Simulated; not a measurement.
# N vacancy in Al3GaN4

One table from this session's results is given with a row withheld; the runs are named, their logs left out.

Computed with an electronic-structure code (DFT PBE, scalar-relativistic, plane waves, PAW, unless a step's input says otherwise).

2 further runs of the same task are left out: 2 set aside as unsound or not needed.

### The structure to begin with

It takes space group Pm (No. 6, monoclinic). Conventional cell: a = 5.083 Å, b = 3.151 Å, c = 5.455 Å, α = 90.00°, β = 90.04°, γ = 90.00°. Around Al (site symmetry m) lie 4 N at 1.89 to 1.92 Å. Al (site symmetry m) has 4 N at 1.91 Å in its first shell of neighbours. Al (site symmetry m) has 4 N at 1.91 to 1.92 Å in its first shell of neighbours. Ga (site symmetry m) is surrounded by 4 N at 1.95 to 1.98 Å. Around N (site symmetry m) lie 3 Al at 1.91 Å and 1 Ga at 1.98 Å. N (site symmetry m) is surrounded by 4 Al at 1.91 to 1.92 Å. N (site symmetry m) has 2 Al at 1.89 to 1.91 Å and 2 Ga at 1.95 Å in its first shell of neighbours. N (site symmetry m) is surrounded by 3 Al at 1.90 to 1.92 Å and 1 Ga at 1.96 Å.

Coordinates:

```cif
data_structure
_symmetry_space_group_name_H-M 'Pm'
_symmetry_Int_Tables_number 6
_cell_length_a 5.0830
_cell_length_b 3.1511
_cell_length_c 5.4554
_cell_angle_alpha 90.000
_cell_angle_beta 90.040
_cell_angle_gamma 90.000
_cell_volume 87.38
loop_
_atom_site_label
_atom_site_type_symbol
_atom_site_symmetry_multiplicity
_atom_site_Wyckoff_symbol
_atom_site_fract_x
_atom_site_fract_y
_atom_site_fract_z
_atom_site_occupancy
Al1 Al 1 b 0.50017 0.50000 0.16730 1
Al2 Al 1 b 0.00065 0.50000 0.83503 1
Al3 Al 1 a 0.00094 0.00000 0.33148 1
Ga1 Ga 1 a 0.49941 0.00000 0.66622 1
N1 N 1 a 0.11010 0.00000 0.66627 1
N2 N 1 b 0.12283 0.50000 0.16717 1
N3 N 1 b 0.62584 0.50000 0.84123 1
N4 N 1 a 0.62366 0.00000 0.32529 1
```

It goes back to an entry of the Materials Project, which need not be the stable form.

This cell was relaxed beforehand with the same method: volume 10.92 Å³/atom, gap on the mesh 3.37 eV.

The host's static dielectric tensor, from an earlier linear-response run, has a mean of 9.24.

The perfect supercell (rows 1 0 1; 1 0 -1; -1 2 0 in vectors of this cell) was computed beforehand with the same settings: E(σ→0) = -27762.5593 eV for 32 atoms, gap 4.36 eV on its own mesh.

Set-up of the first run:

input.yaml

```yaml
crystal:
  lattice:
    - [5.0794255025, 0.0, 5.4552194158]
    - [5.0865818024, 0.0, -5.4555769118]
    - [-5.0830036525, 6.3021119177, 0.000178748]
  atoms:
    - { symbol: Al, position: [0.4587361663, 0.2914369292, 0.25] }
    - { symbol: Al, position: [0.7087361663, 0.5414369292, 0.75] }
    - { symbol: Al, position: [0.9587361663, 0.7914369292, 0.25] }
    - { symbol: Al, position: [0.2087361663, 0.0414369292, 0.75] }
    - { symbol: Al, position: [0.5428435145, 0.7078092025, 0.25], spin: 0.25 }
    - { symbol: Al, position: [0.7928435145, 0.9578092025, 0.75], spin: 0.25 }
    - { symbol: Al, position: [0.0428435145, 0.2078092025, 0.25] }
    - { symbol: Al, position: [0.2928435145, 0.4578092025, 0.75] }
    - { symbol: Al, position: [0.4162143308, 0.0847306363, 0.5], spin: 0.25 }
    - { symbol: Al, position: [0.6662143308, 0.3347306363, 0.0] }
    - { symbol: Al, position: [0.9162143308, 0.5847306363, 0.5] }
    - { symbol: Al, position: [0.1662143308, 0.8347306363, 0.0] }
    - { symbol: Ga, position: [0.5828140798, 0.9165937559, 0.0] }
    - { symbol: Ga, position: [0.8328140798, 0.1665937559, 0.5], spin: 0.25 }
    - { symbol: Ga, position: [0.0828140798, 0.4165937559, 0.0] }
    - { symbol: Ga, position: [0.3328140798, 0.6665937559, 0.5] }
    - { symbol: "N", position: [0.8881847297, 0.2219113855, 0.0] }
    - { symbol: "N", position: [0.1381847297, 0.4719113855, 0.5] }
    - { symbol: "N", position: [0.3881847297, 0.7219113855, 0.0] }
    - { symbol: "N", position: [0.2699986916, 0.1028303453, 0.25] }
    - { symbol: "N", position: [0.5199986916, 0.3528303453, 0.75] }
    - { symbol: "N", position: [0.7699986916, 0.6028303453, 0.25] }
    - { symbol: "N", position: [0.0199986916, 0.8528303453, 0.75] }
    - { symbol: "N", position: [0.8585348462, 0.0173006932, 0.25] }
    - { symbol: "N", position: [0.1085348462, 0.2673006932, 0.75] }
    - { symbol: "N", position: [0.3585348462, 0.5173006932, 0.25] }
    - { symbol: "N", position: [0.6085348462, 0.7673006932, 0.75] }
    - { symbol: "N", position: [0.4744736412, 0.149186052, 0.0] }
    - { symbol: "N", position: [0.7244736412, 0.399186052, 0.5] }
    - { symbol: "N", position: [0.9744736412, 0.649186052, 0.0] }
    - { symbol: "N", position: [0.2244736412, 0.899186052, 0.5] }
  host:
    lattice:
      - [5.0830036525, 0.0, -0.000178748]
      - [0.0, 3.1510559588, 0.0]
      - [-0.00357815, 0.0, 5.4553981638]
    atoms:
      - { symbol: Al, position: [0.5001730955, 0.5, 0.1672992372] }
      - { symbol: Al, position: [0.000652717, 0.5, 0.835034312] }
      - { symbol: Al, position: [0.0009449671, 0.0, 0.3314836944] }
      - { symbol: Ga, position: [0.4994078357, 0.0, 0.6662203239] }
      - { symbol: "N", position: [0.1100961152, 0.0, 0.6662733442] }
      - { symbol: "N", position: [0.1228290369, 0.5, 0.1671683462] }
      - { symbol: "N", position: [0.6258355394, 0.5, 0.841234153] }
      - { symbol: "N", position: [0.6236596932, 0.0, 0.3252875891] }
basis:
  ecutwfc: 420
  xc_grid: 2
kpoints:
  mp_grid: { grid: [2, 2, 2], shift: [0.5, 0.5, 0.5] }
hamiltonian:
  xc: pbe
scf:
  occupations: { method: gaussian, width: 0.01 }
output:
  forces: true
  stress: false
  eigenvalues: true
  populations: true
  charged_corrections:
    defect_position: [0.63818473, 0.97191139, 0.5]
    epsilon: [[10.1413, 0.0, -0.0057], [0.0, 8.7777, 0.0], [-0.0057, 0.0, 8.8157]]
magnetization:
  spin_polarized: true
relax:
  adjacent_minimum: "off"
  f_tol: 0.025
  max_steps: 45
```

The run is started by

```sh
$ dft run input.yaml --threads 4 --pin off --max-ram 10240MiB --backend cpu --events-out ev --progress --plain --runs-dir out
```

Steps of the session up to this table: Relaxing the defect, charge 0; Charge 0, second spin start; Relaxing the defect, charge +1; More of the same log: N vacancy (site a), charge +1, atoms relaxed at the host's cell; Relaxing the defect, charge +2; Charge +2, second spin start; Charge state +3; Charge state -1.

One table of the session follows, with a row left open; its other results are not shown here.

It belongs to the step «Putting the energies together». 

```
charge  E(defect cell) - E(host) (eV)  image and alignment correction (eV)  over the neutral state, Fermi level at the valence top (eV)  formation energy (eV)  largest move (Å)
    +3                        362.167                                2.032                                                       -2.359                   2.76              0.45
    +2                              ?                                    ?                                                            ?                      ?                 ?
    +1                        378.609                                0.088                                                       -2.908                   2.21              0.10
     0                        389.129                                0.000                                                        0.000                   5.12              0.14
    -1                        399.459                                0.526                                                        3.332                   8.45              0.23
```

**Question.** Estimate the row for charge = +2.

Worked estimate for «E(defect cell) - E(host) (eV)». A straight line through the neighbours (3, 362.167) and (1, 378.609) gives 362.167 + (378.609 − 362.167) × (2 − 3) / (1 − 3) = 370.388; a parabola fitted to 3 rows on both sides gives 369.622.

The run gave: E(defect cell) - E(host) (eV): 370.562; image and alignment correction (eV): 0.761; over the neutral state, Fermi level at the valence top (eV): -2.759; formation energy (eV): 2.36; largest move (Å): 0.22. In «E(defect cell) - E(host) (eV)» the line misses by -0.174 and the parabola by -0.940.

Atoms are taken from and returned to the elements' standard states: N -384.013 eV an atom at this level. Charged cells are corrected for image charges with the static dielectric tensor and aligned with the host's potential at far atoms (dft place-levels); the valence top of the host lies at 7.524 eV on the runs' scale, and no band-filling term is added.

Limits of these values: Warnings in the runs' records: field response mesh resolution.

Cost: 11 of the runs behind this took 3.3 s to 2.1 min of wall time each (median 32 s), on 4 threads of various Arm Neoverse and Intel Xeon processors. Of these: PBE single point (32 atoms), 3.3 s; PBE relaxation (7 runs, 31 atoms), 26 s to 1.9 min each; PBE cell relaxation (8 atoms), 40 s; PBE phonon run, 2.1 min. The times give a sense of scale, and aren't a controlled comparison. The machines were shared with other jobs. The program was a development build.
